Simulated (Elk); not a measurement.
## W: the change of interstitial charge with volume per atom

All results are calculated (Elk 11.2.3 patched). All-electron APW+lo DFT of a crystal at fixed atoms; charges and moments inside the muffin-tin spheres and between them, moments signed along the start.

Cell of the first row (space group Fm-3m, No. 225):
```
W
1.0
      0.0000     1.9886     1.9886
      1.9886     0.0000     1.9886
      1.9886     1.9886     0.0000
W
1
Direct
  0.00000 0.00000 0.00000
```

Settings of every row: method all-electron APW+lo; functional PBE; relativity scalar; k mesh 14x14x14; filling fermi-dirac; smearing width 0.0816 eV; radius times cutoff 8; density cutoff 16 1/bohr; wave l max 10; potential l max 7; inner l max 3; radial mesh scale 2; empty states per atom 8; radial step 4; loop limit 120; point nuclei yes; added local orbitals none.

Atom:
| element | start moment (sign of the seed field) | sphere radius (Å) |
| --- | --- | --- |
| W | 0 | 1.3229 |

Limits: no spin-orbit coupling on heavy atoms.

| row | volume per atom (Å³) | interstitial charge (electrons) |
| --- | --- | --- |
| 1 | 15.727 | 1.8803 |
| 2 | 15.735 | 1.8816 |
| 3 | 16.062 | 1.9341 |
| 4 | 16.229 | 1.9598 |
| 5 | 16.396 | ? |
| 6 | 16.731 | 2.0323 |
| 7 | 16.898 | 2.0550 |
| 8 | 17.065 | 2.0772 |
| 9 | 17.233 | 2.0986 |
| 10 | 17.4 | 2.1194 |
| 11 | 17.735 | 2.1592 |

Question: what interstitial charge should row 5 give?

Worked fit of interstitial charge. Take t = volume per atom − 17, in Å³. The shown rows have t = -1.273, -1.265, -0.938, -0.771, -0.269, -0.102, 0.065, 0.233, 0.4, 0.735. Least squares give interstitial charge = 2.06871 + 0.132011 × t − 0.01248 × t² electrons; a straight line predicts inner rows, each left out in turn, worse (root mean square 0.0045 against 0.00021 electrons). The rows lie off it by -0.0001, -0.0001, 0.0002, 0.0003, 0.0000, -0.0001, 0.0000, -0.0002, -0.0001, 0.0002. The withheld row has t = -0.604, so the fit gives 2.06871 + 0.132011 × (-0.604) − 0.01248 × (-0.604)² = 1.9844 electrons.

The calculation gave 1.9846 electrons. The fit lies 0.0002 electrons (0.072 % of the column's range) below it; its largest miss of a shown row is 0.0003 electrons.

Cost: 11 timed runs behind this took 32 to 67 s of wall time each (median 37 s), on one thread of Arm Neoverse N1 (where recorded). Launch command of the longest: `OMP_NUM_THREADS=1 elk`. Some hosts were shared with other jobs, which can slow a run.
